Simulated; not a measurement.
The system is FeI2.

```xyz
3
Lattice="4.0400 0.0000 0.0000 -2.0200 3.4987 0.0000 0.0000 0.0000 6.7500" Properties=species:S:1:pos:R:3 pbc="T T T"
I     2.0200    1.1662    5.0625
I     0.0000    2.3325    1.6875
Fe    0.0000    0.0000    0.0000
```

A run of the program on this cell left the log below. Logs are shortened: lines on timing, memory, paths and dates and some standing lists are left out, and cuts for length are marked.

```text
Warning: RAYON_NUM_THREADS=2 ignored (pool sized by the plan → 2); use --threads N
Engine: dft, x86_64-unknown-linux-gnu
Pseudopotentials: kind: paw
Pseudopotential: I, paw, valence charge 17, recommended cutoff 420 eV (normal), I.paw
Pseudopotential: Fe, paw, valence charge 16, recommended cutoff 420 eV (normal), Fe.paw
Functional definition: PBE
  parameter kappa = 0.804
  parameter beta = 0.06672455060314922
  exchange = pbe_x(kappa = kappa, mu = beta*pi^2/3)
  correlation = pbe_c(beta = beta)
Crystal: 3 atoms, lattice volume = 95.411 Å³
Basis set: ecut = 420 eV, 1883 PW (Γ), exchange–correlation on 60×60×96 points (8 copies of the dense FFT grid, shifted against one another)
Bands: 32, of which v1, the nominal top of the filled ones, is band 25 counted from 1 (24 counted from 0)
Symmetry: 12 space group operations
Space group: P-3m1 (ITA 164), of the structure as read, at distance tolerance 4.6e-5 Å
Magnetic group: BNS 164.85 (UNI 1315), of the structure as read, at distance tolerance 4.6e-5 Å
k-points: 35 of 256
Non-local potential: I, projectors of the file, l = 0: 2, l = 1: 2, l = 2: 2, l = 3: 2
Non-local potential: Fe, projectors of the file, l = 0: 3, l = 1: 2, l = 2: 3, l = 3: 1
PAW form: soft (Blöchl's): semilocal exchange-correlation on the pseudo side does not see the compensation charge
PAW one-centre angular grid: I, 590 points (default); XC on 64 Gauss nodes
PAW one-centre angular grid: Fe, 590 points (default); XC on 64 Gauss nodes
Initial density: superposition of atomic densities (chi_scale 0.1, normalization cell, long waves kept (reshape's long-wave potential 0.11 eV rms))
Starting moments: Σ|m| = 3 μB on 1 of 3 sites
Initial wavefunctions: pseudopotential atomic-orbital guess
Functional: x = pbe(κ = 0.804, μ = 0.2195149727645171), c = pbe(β = 0.06672455060314922)
SCF iter   1: F=—  HF=-19506.345186 eV  |F-HF|=—  |Δ(HF+E_count)|=         —  Δρ=5.37e-2 (↑5.37e-2 ↓4.34e-2)  dr2=1.47e1  dr2_m=7.48e-2  M=3.283 μB ∫|m|=3.285 μB  β_m=0.30  ethr=3.10e-3  ⟨swp⟩=7.9  Hψ=9987  notcnv=0
[... 20 lines left out ...]
Magnetization: 4.0000 μB (27.0000 up, 23.0000 down)
Absolute magnetization: 4.0230 μB (∫|ρ↑−ρ↓|, with the PAW one-centre terms)
Spin contamination: 0.0188 ħ² per cell (⟨S²⟩ above its minimum at these occupations)
Per-site moments (μB) at R_I (Å): [(0.1591649154908178, 1.1875551603154852), (0.15916491549081774, 1.1875551603154852), (3.476963366997561, 1.1875551603154852)]
Free energy (F): -19506.496752 eV
Harris-Foulkes:  -19506.496752 eV  (|F-HF|=1.12e-8)
Internal energy: -19506.496645 eV  (E = F + TS)
E sigma→0 (E₀):  -19506.496698 eV
Entropy (-TS):   -0.000107 eV (-0.036 meV/atom)
Fermi energy:    7.639770 eV
--- Per-component energies (eV) ---
  E_band       = -1117.140999
  E_kinetic    = 716.876201
  E_local      = -7341.614596  (includes V_loc(G=0)·N_el)
  E_nonlocal   = 49.081359
  E_hartree    = 3500.493528
  E_xc         = -368.911762
  E_vxc        = -402.118895  (∫ρ·V_xc dr)
  E_paw        = -11004.420290  (= ΣΔE_a)
  E_vpaw       = -1140.362264  (= ΣTr[D̂ρ^β])
  E_aug_tail   = 0.000851  (compensation charges beyond the density's cutoff)
  E_ewald      = -5058.001936
  E_smearing   = -0.000107  (= −TS)
  E_closure    = -0.000000  (closes the sum)
  Σ components = -19506.496752   (vs F -19506.496752, Δ=0.00e0)
--- Forces (eV/Å), atoms counted from 1 ---
  atom   1  I      0.00000000    -0.00000000     0.58641645
  atom   2  I     -0.00000000     0.00000000    -0.58641645
  atom   3  Fe    -0.00000000    -0.00000000     0.00000000
  max |Σ_I F_I| component: 4.63e-18 eV/Å
--- Stress (GPa, compression-positive) ---
       -1.069572       0.000000       0.000000
       -0.000000      -1.069572      -0.000000
        0.000000      -0.000000      -1.465636
  P = ⅓ Tr σ = -1.2016 GPa (-12.016 kbar)
--- Band table (eV; the first three rows and the last of 70) ---
  k-point 0 ↑: bands = ["-81.8077", "-47.9242", "-47.8316", "-47.8316", "-37.4317", "-37.4317", "-37.4317", "-37.4317", "-37.4265", "-37.4265", "-37.4256", "-37.4256", "-37.4241", "-37.4237", "-5.9258", "-5.1295", "2.2983", "3.6713", "3.6713", "4.4774", "4.6644", "4.6644", "6.4039", "6.4922", "6.4922", "7.0525", "7.0525", "10.2579", "11.5656", "13.6454", "13.6454", "15.1145"]
  k-point 1 ↑: bands = ["-81.8077", "-47.9242", "-47.8316", "-47.8316", "-37.4317", "-37.4317", "-37.4317", "-37.4317", "-37.4263", "-37.4263", "-37.4257", "-37.4257", "-37.4240", "-37.4237", "-5.8412", "-5.2478", "2.6345", "3.6777", "3.6777", "4.4909", "4.6641", "4.6641", "5.6601", "6.4099", "6.4099", "7.1431", "7.1431", "10.9383", "11.6495", "13.5274", "13.5274", "14.8871"]
  k-point 2 ↑: bands = ["-81.8077", "-47.9242", "-47.8316", "-47.8316", "-37.4317", "-37.4317", "-37.4317", "-37.4317", "-37.4262", "-37.4262", "-37.4259", "-37.4259", "-37.4239", "-37.4238", "-5.7000", "-5.4218", "3.1255", "3.6842", "3.6842", "4.6363", "4.6638", "4.6638", "4.7299", "6.3435", "6.3435", "7.2179", "7.2179", "11.6013", "11.6991", "13.4210", "13.4210", "14.6533"]
  k-point 34 ↓: bands = ["-77.9434", "-44.0806", "-44.0798", "-44.0796", "-37.3985", "-37.3984", "-37.3981", "-37.3980", "-37.3950", "-37.3949", "-37.3948", "-37.3947", "-37.3919", "-37.3919", "-4.7637", "-4.7531", "3.1156", "3.4741", "3.9451", "4.3565", "5.3892", "5.4359", "7.6694", "7.7610", "8.0460", "8.7647", "8.9756", "11.7160", "12.4762", "12.9145", "14.2189", "14.8588"]
```

Question: What input gives this log?

Answer: Single point with PBE, collinear spin, ferromagnetic start. The files as run (others can give the same):

input.yaml
```yaml
crystal:
  lattice:
    - [4.04, 0.0, 0.0]
    - [-2.02, 3.4987426313, 0.0]
    - [0.0, 0.0, 6.75]
  atoms:
    - { symbol: I, position: [0.6666666667, 0.3333333333, 0.75] }
    - { symbol: I, position: [0.3333333333, 0.6666666667, 0.25] }
    - { symbol: Fe, position: [0.0, 0.0, 0.0], spin: 3.0 }
hamiltonian:
  xc: pbe
  pseudopotentials: { kind: paw }
magnetization:
  spin_polarized: true
kpoints:
  mp_grid: { grid: [8, 8, 4] }
scf:
  occupations: { method: gaussian, width: 0.012 }
output:
  forces: true
  stress: true
  eigenvalues: true
  write_density: true
  write_potential: true
  elf: true
  volumetric_format: npy
```

Potentials or basis: built-in PAW.
The run is started by
```sh
$ dft run input.yaml --threads 2 --pin off --max-ram 5632MiB --backend cpu --events-out ev --progress --plain --runs-dir out
```

Caveat: the cell's inner coordinates are idealised or old, which leaves forces on the atoms; this functional lacks dispersion, which binds the layers, so the pressure and a relaxed spacing across them are unreliable; semilocal functionals often make such compounds metallic where correlation or magnetic order opens a gap, which also shifts bond lengths.

A run of the PBE single point behind this (3 atoms in its input) took 10 s of wall time on 2 threads of Arm Neoverse V2, with a peak memory of 0.49 GiB. The host was shared, and the program was a development build.
